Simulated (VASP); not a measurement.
# GaP: molecular dynamics at constant pressure, by LANGEVIN_GAMMA_L and PMASS

GaP, F-43m (no. 216), 216 atoms in the cell. PBE, molecular dynamics; PAW potentials Ga, P (PBE set).

| LANGEVIN_GAMMA_L | PMASS | Mean volume (Å³/atom) | Mean temperature of atoms and cell together (K) | Standard error of the mean temperature (K) | Relative fluctuation of the kinetic energy | Canonical value of that fluctuation |
|---|---|---|---|---|---|---|
| 5 | 5 | 21.409 | 498 | 2.3 | 0.057 | 0.056 |
| 5 | 100 | 21.408 | 499 | 2.4 | 0.058 | 0.056 |
| 5 | 1000 | 21.407 | 499 | 2.2 | 0.058 | 0.056 |
| 5 | 10000 | 21.402 | 499 | 2.3 | 0.057 | 0.056 |
| 1 | 500 | 21.408 | 498 | 2.3 | 0.057 | 0.056 |
| 50 | 500 | 21.404 | 498 | 2.4 | 0.058 | 0.056 |

Limits: the forces come from a machine-learned force field (ML_FF) trained on 32 atoms, 2x2x2 mesh in a run that isn't shown, not from a calculation at each step.

## Input of the first row

INCAR:
```
ML_LMLFF = T
ML_MODE = run
IBRION = 0
ISYM = 0
ML_OUTBLOCK = 10
TEBEG = 500
TEEND = 500
MDALGO = 3
ISIF = 3
LANGEVIN_GAMMA = 5 5
LANGEVIN_GAMMA_L = 5
PMASS = 5
NSW = 20000
POTIM = 2.0
RANDOM_SEED = 751620 0 0
```

KPOINTS:
```
k-points
0
Gamma
  1 1 1
```

POSCAR:
```
GaP
1.0
   16.3515000000      0.0000000000      0.0000000000
    0.0000000000     16.3515000000      0.0000000000
    0.0000000000      0.0000000000     16.3515000000
Ga P
108 108
Direct
    0.0000000000      0.0000000000      0.0000000000
    0.0000000000      0.0000000000      0.3333333333
    0.0000000000      0.0000000000      0.6666666667
    0.0000000000      0.3333333333      0.0000000000
    0.0000000000      0.3333333333      0.3333333333
    0.0000000000      0.3333333333      0.6666666667
    0.0000000000      0.6666666667      0.0000000000
    0.0000000000      0.6666666667      0.3333333333
    0.0000000000      0.6666666667      0.6666666667
    0.3333333333      0.0000000000      0.0000000000
    0.3333333333      0.0000000000      0.3333333333
    0.3333333333      0.0000000000      0.6666666667
    0.3333333333      0.3333333333      0.0000000000
    0.3333333333      0.3333333333      0.3333333333
    0.3333333333      0.3333333333      0.6666666667
    0.3333333333      0.6666666667      0.0000000000
    0.3333333333      0.6666666667      0.3333333333
    0.3333333333      0.6666666667      0.6666666667
    0.6666666667      0.0000000000      0.0000000000
    0.6666666667      0.0000000000      0.3333333333
    0.6666666667      0.0000000000      0.6666666667
    0.6666666667      0.3333333333      0.0000000000
    0.6666666667      0.3333333333      0.3333333333
    0.6666666667      0.3333333333      0.6666666667
    0.6666666667      0.6666666667      0.0000000000
    0.6666666667      0.6666666667      0.3333333333
    0.6666666667      0.6666666667      0.6666666667
    0.0000000000      0.1666666667      0.1666666667
    0.0000000000      0.1666666667      0.5000000000
    0.0000000000      0.1666666667      0.8333333333
    0.0000000000      0.5000000000      0.1666666667
    0.0000000000      0.5000000000      0.5000000000
    0.0000000000      0.5000000000      0.8333333333
    0.0000000000      0.8333333333      0.1666666667
    0.0000000000      0.8333333333      0.5000000000
    0.0000000000      0.8333333333      0.8333333333
    0.3333333333      0.1666666667      0.1666666667
    0.3333333333      0.1666666667      0.5000000000
    0.3333333333      0.1666666667      0.8333333333
    0.3333333333      0.5000000000      0.1666666667
    0.3333333333      0.5000000000      0.5000000000
    0.3333333333      0.5000000000      0.8333333333
    0.3333333333      0.8333333333      0.1666666667
    0.3333333333      0.8333333333      0.5000000000
    0.3333333333      0.8333333333      0.8333333333
    0.6666666667      0.1666666667      0.1666666667
    0.6666666667      0.1666666667      0.5000000000
    0.6666666667      0.1666666667      0.8333333333
    0.6666666667      0.5000000000      0.1666666667
    0.6666666667      0.5000000000      0.5000000000
    0.6666666667      0.5000000000      0.8333333333
    0.6666666667      0.8333333333      0.1666666667
    0.6666666667      0.8333333333      0.5000000000
    0.6666666667      0.8333333333      0.8333333333
    0.1666666667      0.0000000000      0.1666666667
    0.1666666667      0.0000000000      0.5000000000
    0.1666666667      0.0000000000      0.8333333333
    0.1666666667      0.3333333333      0.1666666667
    0.1666666667      0.3333333333      0.5000000000
    0.1666666667      0.3333333333      0.8333333333
    0.1666666667      0.6666666667      0.1666666667
    0.1666666667      0.6666666667      0.5000000000
    0.1666666667      0.6666666667      0.8333333333
    0.5000000000      0.0000000000      0.1666666667
    0.5000000000      0.0000000000      0.5000000000
    0.5000000000      0.0000000000      0.8333333333
    0.5000000000      0.3333333333      0.1666666667
    0.5000000000      0.3333333333      0.5000000000
    0.5000000000      0.3333333333      0.8333333333
[... 95 lines left out ...]
    0.2500000000      0.0833333333      0.9166666667
    0.2500000000      0.4166666667      0.2500000000
    0.2500000000      0.4166666667      0.5833333333
    0.2500000000      0.4166666667      0.9166666667
    0.2500000000      0.7500000000      0.2500000000
    0.2500000000      0.7500000000      0.5833333333
    0.2500000000      0.7500000000      0.9166666667
    0.5833333333      0.0833333333      0.2500000000
    0.5833333333      0.0833333333      0.5833333333
    0.5833333333      0.0833333333      0.9166666667
    0.5833333333      0.4166666667      0.2500000000
    0.5833333333      0.4166666667      0.5833333333
    0.5833333333      0.4166666667      0.9166666667
    0.5833333333      0.7500000000      0.2500000000
    0.5833333333      0.7500000000      0.5833333333
    0.5833333333      0.7500000000      0.9166666667
    0.9166666667      0.0833333333      0.2500000000
    0.9166666667      0.0833333333      0.5833333333
    0.9166666667      0.0833333333      0.9166666667
    0.9166666667      0.4166666667      0.2500000000
    0.9166666667      0.4166666667      0.5833333333
    0.9166666667      0.4166666667      0.9166666667
    0.9166666667      0.7500000000      0.2500000000
    0.9166666667      0.7500000000      0.5833333333
    0.9166666667      0.7500000000      0.9166666667
    0.2500000000      0.2500000000      0.0833333333
    0.2500000000      0.2500000000      0.4166666667
    0.2500000000      0.2500000000      0.7500000000
    0.2500000000      0.5833333333      0.0833333333
    0.2500000000      0.5833333333      0.4166666667
    0.2500000000      0.5833333333      0.7500000000
    0.2500000000      0.9166666667      0.0833333333
    0.2500000000      0.9166666667      0.4166666667
    0.2500000000      0.9166666667      0.7500000000
    0.5833333333      0.2500000000      0.0833333333
    0.5833333333      0.2500000000      0.4166666667
    0.5833333333      0.2500000000      0.7500000000
    0.5833333333      0.5833333333      0.0833333333
    0.5833333333      0.5833333333      0.4166666667
    0.5833333333      0.5833333333      0.7500000000
    0.5833333333      0.9166666667      0.0833333333
    0.5833333333      0.9166666667      0.4166666667
    0.5833333333      0.9166666667      0.7500000000
    0.9166666667      0.2500000000      0.0833333333
    0.9166666667      0.2500000000      0.4166666667
    0.9166666667      0.2500000000      0.7500000000
    0.9166666667      0.5833333333      0.0833333333
    0.9166666667      0.5833333333      0.4166666667
    0.9166666667      0.5833333333      0.7500000000
    0.9166666667      0.9166666667      0.0833333333
    0.9166666667      0.9166666667      0.4166666667
    0.9166666667      0.9166666667      0.7500000000
```

Commands:
```
cat potpaw_PBE.64/Ga/POTCAR potpaw_PBE.64/P/POTCAR > POTCAR
cp ../ML_FF ML_FF
mpirun -np 8 vasp_std > vasp.out
```

Changes of the last row against the first:
```
- LANGEVIN_GAMMA_L = 5
- PMASS = 5
+ LANGEVIN_GAMMA_L = 50
+ PMASS = 500
```

VASP 6.6.1 took 211 s on 8 cores (Intel Xeon Platinum 8259CL @ 2.50GHz (Skylake/Cascade Lake)), a shared host.
